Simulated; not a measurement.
# SiO2 (P3_221): single point with PBE

Aim: the single point of SiO2 with PBE.

All numbers are computed with an electronic-structure code; they aren't measurements. Logs are shortened: lines on timing, memory, paths and dates and some standing lists are left out, and cuts for length are marked.

## (1) Starting point

It takes space group P3_221 (No. 154, trigonal). The conventional cell has a = 4.917 Å, b = 4.917 Å, c = 5.432 Å, α = 90.00°, β = 90.00°, γ = 120.00°. Around Si (site symmetry 2) lie 4 O at 1.61 to 1.62 Å. O (site symmetry 1) is surrounded by 2 Si at 1.61 to 1.62 Å.

The cell comes from a database or a generator and needn't be the stable form of this composition.

## (2) Single point, PBE

File input.yaml:

```yaml
crystal:
  lattice:
    - [4.9165578074, 0.0, 0.0]
    - [-2.4582789037, 4.2578639604, 0.0]
    - [0.0, 0.0, 5.4316252501]
  atoms:
    - { symbol: Si, position: [0.46879823, 0.0, 0.6666666667] }
    - { symbol: Si, position: [0.53120177, 0.53120177, 0.0] }
    - { symbol: Si, position: [0.0, 0.46879823, 0.3333333333] }
    - { symbol: O, position: [0.73143979, 0.14453836, 0.4521804] }
    - { symbol: O, position: [0.85546164, 0.58690143, 0.1188470667] }
    - { symbol: O, position: [0.41309857, 0.26856021, 0.7855137333] }
    - { symbol: O, position: [0.26856021, 0.41309857, 0.2144862667] }
    - { symbol: O, position: [0.58690143, 0.85546164, 0.8811529333] }
    - { symbol: O, position: [0.14453836, 0.73143979, 0.5478196] }
hamiltonian:
  xc: pbe
  pseudopotentials: { kind: paw }
kpoints:
  mp_grid: { grid: [5, 5, 4] }
scf:
  occupations: { method: fermi_dirac, width: 0.05 }
output:
  forces: true
  stress: true
  eigenvalues: true
  write_density: true
  write_potential: true
  elf: true
  volumetric_format: npy
```

Potentials or basis: built-in PAW.

On the command line:

```sh
$ dft run input.yaml --threads 4 --pin off --max-ram 11264MiB --backend cpu --events-out ev --progress --plain --runs-dir out
```

Output:

```text
Warning: RAYON_NUM_THREADS=4 ignored (pool sized by the plan → 4); use --threads N
Engine: dft, aarch64-unknown-linux-gnu
Pseudopotentials: kind: paw
Pseudopotential: Si, paw, valence charge 4, recommended cutoff 420 eV (normal), Si.paw
Pseudopotential: O, paw, valence charge 6, recommended cutoff 420 eV (normal), O.paw
Functional definition: PBE
  parameter kappa = 0.804
  parameter beta = 0.06672455060314922
  exchange = pbe_x(kappa = kappa, mu = beta*pi^2/3)
  correlation = pbe_c(beta = beta)
Crystal: 9 atoms, lattice volume = 113.706 Å³
Basis set: ecut = 420 eV, 2209 PW (Γ), exchange–correlation on 72×72×80 points (8 copies of the dense FFT grid, shifted against one another)
Bands: 33, of which v1, the nominal top of the filled ones, is band 24 counted from 1 (23 counted from 0)
Symmetry: 6 space group operations
Space group: P3221 (ITA 154), of the structure as read, at distance tolerance 4.8e-5 Å
k-points: 17 of 100 (time reversal used)
Non-local potential: Si, projectors of the file, l = 0: 2, l = 1: 2, l = 2: 2
Non-local potential: O, projectors of the file, l = 0: 2, l = 1: 2, l = 2: 1
PAW form: soft (Blöchl's): semilocal exchange-correlation on the pseudo side does not see the compensation charge
PAW one-centre angular grid: Si, 110 points (default); XC on 64 Gauss nodes
PAW one-centre angular grid: O, 110 points (default); XC on 64 Gauss nodes
Initial density: superposition of atomic densities (neutral atoms: chi_scale 0, normalization atom), corrected by the library's trained network
Initial wavefunctions: pseudopotential atomic-orbital guess
Functional: x = pbe(κ = 0.804, μ = 0.2195149727645171), c = pbe(β = 0.06672455060314922)
SCF iter   1: F=—  HF=-5322.149126 eV  |F-HF|=—  |Δ(HF+E_count)|=         —  Δρ=1.31e-3  dr2=1.00e-3  ethr=1.77e-3  ⟨swp⟩=6.8  Hψ=3035  notcnv=0  defer=13
preconditioner: auto → Resta (q_TF=auto, 2.363 Å⁻¹)  ε∞=3.0  [insulator: Δε(μ)=5.954 eV  Ē_g=16.962 eV  σ=0.050 eV  W_gap=1.00  n_scr=22 (ndim 8)  ℏωp=24.1 eV  f_vac=0.112  D(μ)=0.00/eV (n_scr^D=0)  ε∞_Penn≈3.0]
SCF iter   2: F=—  HF=-5322.151534 eV  |F-HF|=—  |Δ(HF+E_count)|=   2.41e-3  Δρ=5.72e-4  dr2=1.22e-4  ethr=2.09e-6  ⟨swp⟩=2.9  Hψ=1216  notcnv=0  defer=24
SCF iter   3: F=—  HF=-5322.152017 eV  |F-HF|=—  |Δ(HF+E_count)|=   4.83e-4  Δρ=2.11e-4  dr2=2.56e-5  ethr=2.55e-7  ⟨swp⟩=2.1  Hψ=805  notcnv=0  defer=24
SCF iter   4: F=—  HF=-5322.152080 eV  |F-HF|=—  |Δ(HF+E_count)|=   6.32e-5  Δρ=4.03e-5  dr2=1.28e-6  ethr=5.33e-8  ⟨swp⟩=2.1  Hψ=924  notcnv=0  defer=24
SCF iter   5: F=—  HF=-5322.152082 eV  |F-HF|=—  |Δ(HF+E_count)|=   2.32e-6  Δρ=1.14e-5  dr2=1.89e-7  ethr=2.66e-9  ⟨swp⟩=2.2  Hψ=802  notcnv=0  defer=24
SCF iter   6: F=-5322.152083 eV  HF=-5322.152083 eV  |F-HF|=1.30e-8  |Δ(HF+E_count)|=   4.53e-7  Δρ=2.32e-6  dr2=4.95e-9  ethr=2.08e-10  ⟨swp⟩=15.6  Hψ=4244  notcnv=0
SCF 1 converged in 6 iterations: F = -5322.152083 eV  dr2 = 4.95e-9
SCF converged after 6 iterations
Free energy (F): -5322.152083 eV
Harris-Foulkes:  -5322.152083 eV  (|F-HF|=1.30e-8)
Internal energy: -5322.152083 eV  (E = F + TS)
E sigma→0 (E₀):  -5322.152083 eV
Fermi energy:    5.538489 eV
--- Per-component energies (eV) ---
  E_band       = -206.590991
  E_kinetic    = 1209.572922
  E_local      = -2955.461478  (includes V_loc(G=0)·N_el)
  E_nonlocal   = 361.078451
  E_hartree    = 1060.209002
  E_xc         = -613.385148
  E_vxc        = -712.054592  (∫ρ·V_xc dr)
  E_paw        = -2494.084326  (= ΣΔE_a)
  E_vpaw       = -230.160922  (= ΣTr[D̂ρ^β])
  E_aug_tail   = 0.015651  (compensation charges beyond the density's cutoff)
  E_ewald      = -1890.097155
  E_smearing   = -0.000000  (= −TS)
  E_closure    = 0.000000  (closes the sum)
  Σ components = -5322.152083   (vs F -5322.152083, Δ=0.00e0)
--- Forces (eV/Å), atoms counted from 1 ---
  atom   1  Si     0.05046916    -0.00000000     0.00000000
  atom   2  Si    -0.02523458    -0.04370757    -0.00000000
  atom   3  Si    -0.02523458     0.04370757     0.00000000
  atom   4  O      0.13362998    -0.20504572    -0.14428023
  atom   5  O      0.11075981     0.21824982    -0.14428023
  atom   6  O     -0.24438980    -0.01320410    -0.14428023
  atom   7  O      0.11075981    -0.21824982     0.14428023
  atom   8  O      0.13362998     0.20504572     0.14428023
  atom   9  O     -0.24438980     0.01320410     0.14428023
  max |Σ_I F_I| component: 5.55e-17 eV/Å
--- Stress (GPa, compression-positive) ---
        5.621516       0.000000       0.000000
        0.000000       5.621516       0.000000
        0.000000       0.000000       5.429722
  P = ⅓ Tr σ = 5.5576 GPa (55.576 kbar)
--- Band table (eV; the first three rows and the last of 17) ---
  k-point 0: bands = ["-16.8913", "-15.3783", "-15.3783", "-14.7238", "-14.7006", "-14.7006", "-5.7105", "-5.7105", "-2.8966", "-2.8684", "-2.6860", "-2.6860", "-0.4189", "-0.4189", "-0.1794", "0.0541", "1.0276", "1.0276", "1.0542", "1.4912", "1.4912", "1.8153", "2.1904", "2.1904", "8.4399", "11.7883", "11.7883", "12.2276", "12.2276", "13.4474", "14.1198", "14.7028", "15.1050"]
  k-point 1: bands = ["-16.7708", "-15.9296", "-14.9288", "-14.7230", "-14.7133", "-14.6863", "-6.4987", "-4.6818", "-3.1253", "-2.9720", "-2.9353", "-2.3092", "-0.4901", "-0.1934", "-0.1034", "0.2472", "0.7515", "0.9109", "1.0074", "1.0212", "1.4303", "1.9648", "2.2730", "2.4005", "9.0370", "11.5851", "11.7176", "11.7608", "12.6847", "13.2521", "13.6897", "14.6343", "14.6361"]
  k-point 2: bands = ["-16.4295", "-16.4295", "-14.7511", "-14.7202", "-14.7202", "-14.6798", "-6.7964", "-3.7284", "-3.7284", "-3.0557", "-3.0557", "-2.1062", "-0.2048", "-0.2048", "-0.1280", "0.5044", "0.5044", "0.6903", "0.6903", "0.9836", "1.3046", "2.2792", "2.2792", "2.4028", "10.3875", "10.3875", "11.5471", "12.1933", "12.1933", "13.1438", "14.0784", "14.0784", "14.2138"]
  k-point 16: bands = ["-16.3186", "-15.8215", "-15.5298", "-14.8153", "-14.7566", "-14.7486", "-5.4873", "-4.8701", "-3.9733", "-2.6727", "-2.5434", "-2.4290", "-0.7456", "-0.4920", "-0.0895", "0.4468", "0.5227", "0.7478", "1.4307", "1.4638", "1.6248", "1.6882", "1.8769", "2.1231", "11.3562", "12.0387", "12.2666", "12.3796", "12.5835", "12.9917", "13.1466", "13.6415", "13.9889"]
```

Wall time 2.6 s (4 threads of Arm Neoverse V1, shared host); peak memory 0.39 GiB.

Results:

| Property | Result |
| --- | --- |
| Free energy | -5322.1521 eV |
| Pressure | 5.6 GPa |
| Largest force | 0.284 eV/Å |
| Band gap on the k mesh | 5.96 eV, indirect (least direct gap 6.25 eV) |

Forces in eV/Å, atoms in the order of the input:
```
Si   0.050  0.000  0.000
Si  -0.025 -0.044  0.000
Si  -0.025  0.044  0.000
O    0.134 -0.205 -0.144
O    0.111  0.218 -0.144
O   -0.244 -0.013 -0.144
O    0.111 -0.218  0.144
O    0.134  0.205  0.144
O   -0.244  0.013  0.144
```

Caveat: odd divisions of the mesh miss points on the zone boundary, where band edges often lie, so the gap on the mesh can be too wide; the pressure holds a Pulay correction of +0.6 GPa for the finite cutoff. A k mesh can miss the band edges.
